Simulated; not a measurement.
The following input was run with an electronic-structure code.

```yaml
crystal:
  lattice:
    - [-3.8567671984, 0.0, 0.0]
    - [0.0, 5.454292479, 0.0]
    - [0.0, 0.0, -11.5703015953]
  atoms:
    - { symbol: Al, position: [0.0, 0.0, 0.0] }
    - { symbol: P, position: [0.0, 0.75, 0.8333333333] }
    - { symbol: Al, position: [0.5, 0.5, 0.8333333333] }
    - { symbol: P, position: [0.5, 0.25, 0.6666666667] }
    - { symbol: Al, position: [0.0, 0.0, 0.6666666667] }
    - { symbol: P, position: [1.0, 0.75, 0.5] }
    - { symbol: Ga, position: [0.5, 0.5, 0.5] }
    - { symbol: P, position: [0.5, 0.25, 0.3333333333] }
    - { symbol: Ga, position: [0.0, 0.0, 0.3333333333] }
    - { symbol: P, position: [1.0, 0.75, 0.1666666667] }
    - { symbol: Ga, position: [0.5, 0.5, 0.1666666667] }
    - { symbol: P, position: [0.5, 0.25, 1.0] }
basis:
  ecutwfc: 420
kpoints:
  mp_grid: { grid: [8, 6, 4] }
hamiltonian:
  xc: pbesol
scf:
  occupations: { method: gaussian, width: 0.02 }
output:
  forces: true
  stress: true
  eigenvalues: true
  populations: true
relax:
  adjacent_minimum: "off"
  f_tol: 0.01
  max_steps: 45
  cell: { stress_tol: 0.05 }
```

Launched with
```bash
dft run input.yaml --threads 2 --pin off --max-ram 5120MiB --backend cpu --events-out ev --progress --plain --runs-dir out
```

The calculation used DFT PBEsol, scalar-relativistic, plane waves, PAW.

Abridged output:

```
Pseudopotentials: kind: paw
Pseudopotential: Al, paw, valence charge 3, recommended cutoff 420 eV (normal)
Pseudopotential: P, paw, valence charge 5, recommended cutoff 420 eV (normal)
Pseudopotential: Ga, paw, valence charge 13, recommended cutoff 420 eV (normal)
Functional definition: PBEsol
Crystal: 12 atoms, lattice volume = 243.392 Å³
Basis set: ecut = 420 eV, 4797 PW (Γ), exchange–correlation on 54×80×160 points (8 copies of the dense FFT grid, shifted against one another)
Bands: 51, of which v1, the nominal top of the filled ones, is band 39 counted from 1 (38 counted from 0)
Symmetry: 4 space group operations
Space group: Pmm2 (ITA 25), of the structure as read, at distance tolerance 6.2e-5 Å
k-points: 60 of 192 (time reversal used)
Initial density: superposition of atomic densities (neutral atoms: chi_scale 0, normalization atom), corrected by the library's trained network
Initial wavefunctions: pseudopotential atomic-orbital guess
Functional: x = pbesol(κ = 0.804, μ = 0.12345679), c = pbesol(β = 0.046)
SCF iter   1: F=—  HF=-17249.377624 eV  |F-HF|=—  |Δ(HF+E_count)|=         —  Δρ=4.12e-3  dr2=7.66e-2  ethr=1.77e-3  ⟨swp⟩=9.4  Hψ=15263  notcnv=0  defer=18
SCF iter   2: F=—  HF=-17249.353204 eV  |F-HF|=—  |Δ(HF+E_count)|=   2.44e-2  Δρ=2.07e-3  dr2=1.50e-2  ethr=9.82e-5  ⟨swp⟩=2.9  Hψ=5036  notcnv=0  defer=348
SCF iter   3: F=—  HF=-17249.350794 eV  |F-HF|=—  |Δ(HF+E_count)|=   2.41e-3  Δρ=7.35e-4  dr2=1.98e-3  ethr=1.92e-5  ⟨swp⟩=2.0  Hψ=5425  notcnv=0  defer=348
SCF iter   4: F=—  HF=-17249.350261 eV  |F-HF|=—  |Δ(HF+E_count)|=   5.34e-4  Δρ=2.93e-4  dr2=3.36e-4  ethr=2.54e-6  ⟨swp⟩=2.0  Hψ=5358  notcnv=0  defer=348
SCF iter   5: F=—  HF=-17249.350332 eV  |F-HF|=—  |Δ(HF+E_count)|=   7.14e-5  Δρ=1.10e-4  dr2=3.58e-5  ethr=4.31e-7  ⟨swp⟩=2.0  Hψ=5053  notcnv=0  defer=348
SCF iter   6: F=—  HF=-17249.350294 eV  |F-HF|=—  |Δ(HF+E_count)|=   3.83e-5  Δρ=2.77e-5  dr2=2.53e-6  ethr=4.59e-8  ⟨swp⟩=2.3  Hψ=4468  notcnv=0  defer=348
SCF iter   7: F=—  HF=-17249.350295 eV  |F-HF|=—  |Δ(HF+E_count)|=   1.28e-6  Δρ=6.62e-6  dr2=1.40e-7  ethr=3.24e-9  ⟨swp⟩=2.0  Hψ=5077  notcnv=0  defer=348
SCF iter   8: F=-17249.350295 eV  HF=-17249.350295 eV  |F-HF|=6.23e-9  |Δ(HF+E_count)|=   1.09e-7  Δρ=1.56e-6  dr2=1.15e-8  ethr=1.28e-10  ⟨swp⟩=13.4  Hψ=14437  notcnv=0
SCF 1 converged in 8 iterations: F = -17249.350295 eV  dr2 = 1.15e-8
relax step   1: F+E_penalty+E_count = -17249.35029527 eV  Δ(F+E_penalty+E_count) = +0.000e0 eV  max|allowed force component| = 5.650e-2 eV/Å  Δτ_max = 0.0000 Å  P = +0.049 GPa  Ω = 243.392 Å³  (8 SCF iters, dr2 threshold 1.00e-7 eV, accepted)
Crystal: 12 atoms, lattice volume = 243.499 Å³
Initial density: handed on by an earlier stage of this run
Initial wavefunctions: those handed on with the density
SCF iter   1: F=—  HF=-17249.352364 eV  |F-HF|=—  |Δ(HF+E_count)|=         —  Δρ=8.12e-4  dr2=1.10e-3  ethr=1.27e-6  ⟨swp⟩=3.7  Hψ=12914  notcnv=0  defer=7
SCF iter   2: F=—  HF=-17249.352189 eV  |F-HF|=—  |Δ(HF+E_count)|=   1.75e-4  Δρ=4.00e-4  dr2=2.09e-4  ethr=1.27e-6  ⟨swp⟩=2.0  Hψ=3443  notcnv=0
SCF iter   3: F=—  HF=-17249.352158 eV  |F-HF|=—  |Δ(HF+E_count)|=   3.14e-5  Δρ=1.07e-4  dr2=2.37e-5  ethr=2.68e-7  ⟨swp⟩=2.5  Hψ=5113  notcnv=0
SCF iter   4: F=—  HF=-17249.352082 eV  |F-HF|=—  |Δ(HF+E_count)|=   7.55e-5  Δρ=1.70e-5  dr2=8.39e-7  ethr=3.03e-8  ⟨swp⟩=3.0  Hψ=5550  notcnv=0
SCF iter   5: F=—  HF=-17249.352082 eV  |F-HF|=—  |Δ(HF+E_count)|=   8.25e-8  Δρ=9.45e-6  dr2=1.73e-7  ethr=2.56e-10  ⟨swp⟩=10.8  Hψ=16888  notcnv=0
SCF iter   6: F=-17249.352082 eV  HF=-17249.352082 eV  |F-HF|=1.67e-10  |Δ(HF+E_count)|=   9.73e-8  Δρ=3.20e-6  dr2=2.48e-8  ethr=2.22e-10  ⟨swp⟩=4.0  Hψ=10329  notcnv=0
SCF 2 converged in 6 iterations: F = -17249.352082 eV  dr2 = 2.48e-8
relax step   2: F+E_penalty+E_count = -17249.35208210 eV  Δ(F+E_penalty+E_count) = -1.787e-3 eV  max|allowed force component| = 1.457e-2 eV/Å  Δτ_max = 0.0103 Å  P = +0.003 GPa  Ω = 243.499 Å³  energy of the carried Pulay correction = -2.463e-5 eV  (6 SCF iters, dr2 threshold 2.00e-7 eV, accepted)
Crystal: 12 atoms, lattice volume = 243.506 Å³
SCF iter   1: F=—  HF=-17249.352231 eV  |F-HF|=—  |Δ(HF+E_count)|=         —  Δρ=1.64e-4  dr2=5.51e-5  ethr=5.93e-8  ⟨swp⟩=4.1  Hψ=14009  notcnv=0  defer=1
SCF iter   2: F=—  HF=-17249.352233 eV  |F-HF|=—  |Δ(HF+E_count)|=   1.61e-6  Δρ=7.68e-5  dr2=8.36e-6  ethr=5.93e-8  ⟨swp⟩=2.1  Hψ=3821  notcnv=0
SCF iter   3: F=—  HF=-17249.352149 eV  |F-HF|=—  |Δ(HF+E_count)|=   8.39e-5  Δρ=2.35e-5  dr2=1.10e-6  ethr=1.07e-8  ⟨swp⟩=2.5  Hψ=5129  notcnv=0
SCF iter   4: F=—  HF=-17249.352148 eV  |F-HF|=—  |Δ(HF+E_count)|=   1.43e-7  Δρ=3.22e-6  dr2=3.79e-8  ethr=1.41e-9  ⟨swp⟩=2.2  Hψ=4411  notcnv=0
SCF iter   5: F=-17249.352148 eV  HF=-17249.352148 eV  |F-HF|=3.64e-12  |Δ(HF+E_count)|=   1.81e-9  Δρ=8.63e-7  dr2=2.59e-9  ethr=1.70e-11  ⟨swp⟩=9.8  Hψ=14259  notcnv=0
SCF 3 converged in 5 iterations: F = -17249.352148 eV  dr2 = 2.59e-9
relax step   3: F+E_penalty+E_count = -17249.35214848 eV  Δ(F+E_penalty+E_count) = -6.638e-5 eV  max|allowed force component| = 2.540e-3 eV/Å  Δτ_max = 0.0021 Å  P = -0.001 GPa  Ω = 243.506 Å³  energy of the carried Pulay correction = -2.624e-5 eV  (5 SCF iters, dr2 threshold 1.33e-8 eV, accepted)
Initial wavefunctions: pseudopotential atomic-orbital guess (no wavefunctions were taken with the density)
SCF iter   1: F=—  HF=-17249.352241 eV  |F-HF|=—  |Δ(HF+E_count)|=         —  Δρ=1.78e-6  dr2=1.00e-8  ethr=8.86e-7  ⟨swp⟩=4.1  Hψ=22698  notcnv=0
SCF iter   2: F=—  HF=-17249.352170 eV  |F-HF|=—  |Δ(HF+E_count)|=   7.07e-5  Δρ=1.31e-6  dr2=4.74e-9  ethr=1.28e-11  ⟨swp⟩=4.5  Hψ=8909  notcnv=0
SCF iter   3: F=—  HF=-17249.352170 eV  |F-HF|=—  |Δ(HF+E_count)|=   1.06e-9  Δρ=7.71e-7  dr2=1.61e-9  ethr=6.07e-12  ⟨swp⟩=2.0  Hψ=4456  notcnv=0
SCF iter   4: F=—  HF=-17249.352170 eV  |F-HF|=—  |Δ(HF+E_count)|=  7.64e-11  Δρ=2.88e-7  dr2=2.21e-10  ethr=2.06e-12  ⟨swp⟩=2.0  Hψ=4330  notcnv=0
SCF iter   5: F=—  HF=-17249.352170 eV  |F-HF|=—  |Δ(HF+E_count)|=  3.64e-11  Δρ=2.48e-7  dr2=1.55e-10  ethr=1.00e-12  ⟨swp⟩=7.1  Hψ=13380  notcnv=0
SCF iter   6: F=-17249.352170 eV  HF=-17249.352170 eV  |F-HF|=1.46e-11  |Δ(HF+E_count)|=  3.64e-11  Δρ=1.12e-7  dr2=3.43e-11  ethr=1.00e-12  ⟨swp⟩=4.0  Hψ=9173  notcnv=0
SCF 4 converged in 6 iterations: F = -17249.352170 eV  dr2 = 3.43e-11
SCF converged after 6 iterations
Free energy (F): -17249.352170 eV
Harris-Foulkes:  -17249.352170 eV  (|F-HF|=1.46e-11)
Internal energy: -17249.352170 eV  (E = F + TS)
E sigma→0 (E₀):  -17249.352170 eV
Fermi energy:    6.740382 eV
--- Per-component energies (eV) ---
  E_band       = -191.704981
  E_kinetic    = 839.273393
  E_local      = -9083.285513  (includes V_loc(G=0)·N_el)
  E_nonlocal   = 1515.217741
  E_hartree    = 4227.768711
  E_xc         = -690.555647
  E_vxc        = -626.971672  (∫ρ·V_xc dr)
  E_paw        = -10538.507212  (= ΣΔE_a)
  E_vpaw       = -1291.475965  (= ΣTr[D̂ρ^β])
  E_aug_tail   = -0.000329  (compensation charges beyond the density's cutoff)
  E_ewald      = -3522.186242
  E_core_change = 2.922927  (= ΣΔE_core)
  E_smearing   =  0.000000  (= −TS)
--- Forces (eV/Å), atoms counted from 1 ---
  atom   1  Al     0.00000000     0.00253849     0.00097785
  atom   2  P      0.00000000    -0.00161376     0.00000000
  atom   3  Al     0.00000000     0.00247100     0.00000000
  atom   4  P      0.00000000    -0.00213351    -0.00060258
  atom   5  Al     0.00000000     0.00253849    -0.00097785
  atom   6  P      0.00000000    -0.00041015    -0.00065575
  atom   7  Ga     0.00000000     0.00003407     0.00214611
  atom   8  P      0.00000000     0.00090451     0.00000000
  atom   9  Ga     0.00000000    -0.00181959     0.00000000
  atom  10  P      0.00000000    -0.00041015     0.00065575
  atom  11  Ga     0.00000000     0.00003407    -0.00214611
  atom  12  P      0.00000000    -0.00213351     0.00060258
--- Stress (GPa, compression-positive) ---
        0.005942       0.000000       0.000000
        0.000000      -0.000374       0.000000
        0.000000       0.000000      -0.007437
  P = ⅓ Tr σ = -0.0006 GPa (-0.006 kbar)
--- Band table (eV; the first three rows and the last of 60) ---
  k-point 0: bands = ["-8.4340", "-8.3874", "-8.3655", "-8.3472", "-8.3277", "-8.3181", "-8.3101", "-8.2920", "-8.2785", "-8.2649", "-8.2484", "-8.2422", "-8.2397", "-8.2319", "-8.2209", "-6.0910", "-5.1894", "-5.1237", "-3.5649", "-3.5414", "-3.3393", "-0.3895", "0.2929", "0.6498", "2.1452", "2.1458", "2.5612", "2.6096", "3.5694", "3.5759", "4.0923", "4.1026", "4.2674", "4.2680", "5.5282", "5.5793", "5.9891", "5.9959", "6.0389", "7.4418", "7.9589", "8.4123", "8.5334", "8.5981", "9.7158", "9.8213", "10.1355", "10.1416", "10.1466", "10.7581", "10.7869"]
  k-point 1: bands = ["-8.4340", "-8.3875", "-8.3651", "-8.3475", "-8.3277", "-8.3181", "-8.3101", "-8.2920", "-8.2785", "-8.2649", "-8.2484", "-8.2422", "-8.2397", "-8.2319", "-8.2209", "-6.0513", "-5.4917", "-4.7395", "-3.8662", "-3.3916", "-3.3272", "-0.3755", "0.2907", "0.7722", "1.7975", "2.2570", "2.3694", "3.2782", "3.4214", "3.5009", "3.6136", "3.9828", "4.6022", "4.7780", "5.2842", "5.5050", "5.7280", "5.8422", "6.0384", "7.6338", "8.1624", "8.3482", "8.7048", "8.9789", "9.6184", "9.7765", "10.1416", "10.1897", "10.2805", "10.4999", "10.6340"]
  k-point 2: bands = ["-8.4340", "-8.3875", "-8.3648", "-8.3479", "-8.3277", "-8.3181", "-8.3101", "-8.2920", "-8.2785", "-8.2649", "-8.2484", "-8.2422", "-8.2397", "-8.2319", "-8.2209", "-5.9936", "-5.6497", "-4.3352", "-4.2407", "-3.3542", "-3.3119", "-0.3613", "0.2832", "1.0706", "1.2720", "2.6714", "2.7276", "2.8206", "2.8327", "3.7083", "3.8056", "4.3155", "4.7315", "4.9531", "4.9553", "5.2787", "5.5259", "5.7871", "6.0376", "7.8117", "7.9731", "8.9216", "9.1178", "9.3353", "9.5101", "9.6502", "9.6863", "10.1822", "10.1886", "10.2822", "10.4428"]
  k-point 59: bands = ["-8.4261", "-8.4074", "-8.3973", "-8.3345", "-8.3315", "-8.3043", "-8.3016", "-8.2937", "-8.2887", "-8.2587", "-8.2455", "-8.2382", "-8.2378", "-8.2353", "-8.2213", "-4.0630", "-3.9743", "-3.9662", "-3.8855", "-3.2734", "-3.2717", "-0.3551", "-0.3462", "-0.3335", "0.3560", "0.5024", "0.6463", "2.5301", "2.6057", "2.8217", "2.8220", "3.7172", "3.7827", "3.8955", "3.9562", "4.6649", "4.6816", "4.6999", "4.7118", "8.8977", "9.1593", "9.1814", "9.4297", "10.0305", "10.1741", "10.2273", "10.3101", "10.4846", "10.6016", "11.1853", "11.3472"]
--- Relaxed structure (3 steps of the walk, 3 accepted, 1 SCFs on fresh bases) ---
  F+E_penalty+E_count = -17249.35217007 eV   max|allowed force component| = 2.538e-3 eV/Å   (the final SCF, on the basis selected at the relaxed cell)
  cell:  # Å, volume = 243.5057 Å³
    - [-3.85748765, 0.0, 0.0]
    - [0.0, 5.45437036, 0.0]
    - [0.0, 0.0, -11.57337390]
  atoms:
    - { symbol: Al, position: [0.0, 0.00014941, 0.00074040] }
    - { symbol: P, position: [0.0, 0.75076506, 0.83333333] }
    - { symbol: Al, position: [0.49999999, 0.49986129, 0.83333333] }
    - { symbol: P, position: [0.49999999, 0.25064869, 0.66582095] }
    - { symbol: Al, position: [0.0, 0.00014941, 0.66592626] }
    - { symbol: P, position: [0.99999999, 0.74940654, 0.49926283] }
    - { symbol: Ga, position: [0.49999999, 0.50012343, 0.49893032] }
    - { symbol: P, position: [0.49999999, 0.24891491, 0.33333333] }
    - { symbol: Ga, position: [0.0, -0.00019746, 0.33333333] }
    - { symbol: P, position: [0.99999999, 0.74940654, 0.16740383] }
    - { symbol: Ga, position: [0.49999999, 0.50012343, 0.16773633] }
    - { symbol: P, position: [0.49999999, 0.25064869, 1.00084570] }
--- Löwdin populations: 12 sites ---
  site symbol q [e]
     0     Al      2.6244
     1      P      5.3237
     2     Al      2.6216
     3      P      5.2366
     4     Al      2.6244
     5      P      5.0592
     6     Ga     12.9720
     7      P      4.9699
     8     Ga     12.9758
     9      P      5.0592
    10     Ga     12.9720
    11      P      5.2366
  spilling = 0.004161 (of n_electrons = 78.000000)
```

The relaxation met its thresholds.

Time: 2.4 min on 2 threads of Arm Neoverse V2, with other jobs on the host, peak memory 0.83 GiB.